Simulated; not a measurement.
## Al2O3: how the energy converges with the cutoff

Al2O3, P1, a = 5.955 Å, b = 6.009 Å, c = 6.001 Å, α, β, γ = 28.3°, 29.4°, 29.2°. The program: PBE, PAW, cutoff varied, Γ-centred 10×10×10 mesh on 5 atoms, Gaussian smearing 0.02 eV; no spin polarisation. Single points at one geometry with displaced atoms, the cutoff alone changed; ΔE is the energy at zero smearing over the run at 600 eV. The runs up to 350 eV lie under the cutoff recommended for these PAW datasets.

| cutoff (eV) | ΔE (meV/atom) |
| --- | --- |
| 200 | 4005.25 |
| 250 | 1117.91 |
| 300 | 275.96 |
| 350 | 57.56 |
| 420 | ? |

Q: Assume ΔE falls exponentially with the cutoff, fit y = ln ΔE against x, the cutoff in eV, to the other rows, and predict the missing value.

A: y = 8.295, 7.019, 5.620, 4.053. Means x = 275.0, y = 6.2468; Σ(Δx)² = 12500, ΣΔxΔy = -353.1; the slope is their ratio. y = 14.02 − 0.02825 x, a factor of ten per 82 eV. At 420 eV this gives ΔE = 8.63 meV/atom. The run gave 3.56, a ratio of 2.42. Between neighbouring rows the decay runs from a factor of ten per 58 eV to one per 90 eV, so one exponential is only a rough guide.

This form isn't the usual stable structure of the compound.

7 further runs of this set didn't finish or converge.

Cost: 6 runs of about 2.5 core-minutes in all, on Intel Xeon Processor @ 2.70GHz (shared hosts).